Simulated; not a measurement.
The system is YbNi2.

```
Yb Ni
1.0
     0.00000    3.54950    3.54950
     3.54950    0.00000    3.54950
     3.54950    3.54950    0.00000
Yb Ni
2 4
Direct
  0.75000 0.75000 0.75000
  0.50000 0.50000 0.50000
  0.12500 0.62500 0.12500
  0.12500 0.12500 0.62500
  0.62500 0.12500 0.12500
  0.12500 0.12500 0.12500
```

* Program: an electronic-structure code
* Task: relaxation of cell and atoms
* Functional: r2SCAN
* Potentials or basis: built-in PAW
* Cutoff: 500 eV (not typed: the program's choice for these potentials)
* k mesh: 7 × 7 × 7
* Occupations: fermi-dirac, width 0.05 eV
* Spin: collinear spin, ferromagnetic start
* Starting moments: [1.0, 1.0, 1.0, 1.0, 1.0, 1.0] μB

At the start: volume 14.91 Å³/atom.

Task: How do energy, volume and symmetry change on relaxing?

Result: It ends after 4 steps and the volume is 14.61 Å³/atom (-2.0 %); space group Fd-3m (No. 227, to 0.05 Å); moment 1.22 μB per cell.

Step by step:
```csv
step,energy change (eV),largest force (eV/Å),volume (Å³)
1,0.0000,0.0000,89.44
2,-0.0139,0.0000,87.76
3,-0.0140,0.0000,87.69
4,-0.0129,0.0000,87.69
```

Final structure:
```cif
data_structure
_symmetry_space_group_name_H-M 'P 1'
_symmetry_Int_Tables_number 1
_cell_length_a 4.9867
_cell_length_b 4.9867
_cell_length_c 4.9867
_cell_angle_alpha 60.000
_cell_angle_beta 60.000
_cell_angle_gamma 60.000
_cell_volume 87.69
loop_
_atom_site_label
_atom_site_type_symbol
_atom_site_fract_x
_atom_site_fract_y
_atom_site_fract_z
_atom_site_occupancy
Yb1 Yb 0.75000 0.75000 0.75000 1
Yb2 Yb 0.50000 0.50000 0.50000 1
Ni1 Ni 0.12500 0.62500 0.12500 1
Ni2 Ni 0.12500 0.12500 0.62500 1
Ni3 Ni 0.62500 0.12500 0.12500 1
Ni4 Ni 0.12500 0.12500 0.12500 1
```

Caveat: the magnetic or orbital state may not be the lowest; the plane-wave basis is chosen anew once the cell has moved, so the energies of steps on either side of that aren't comparable; without U or exact exchange the f levels are misplaced, which can close gaps and shift moments and volumes; the PAW data sets come from PBE, with cores solved anew for the run's functional, which leaves a small shift of forces and pressure.

The r2SCAN cell relaxation behind this (6 atoms in its input) took 2.6 min of wall time on 2 threads of Intel Xeon Platinum 8259CL (Skylake/Cascade Lake), with a peak memory of 0.97 GiB. Launch command: `dft run input.yaml --threads 2 --pin off --max-ram 5632MiB --backend cpu --events-out ev --progress --plain --runs-dir out`. The host was shared, and the program was a development build.
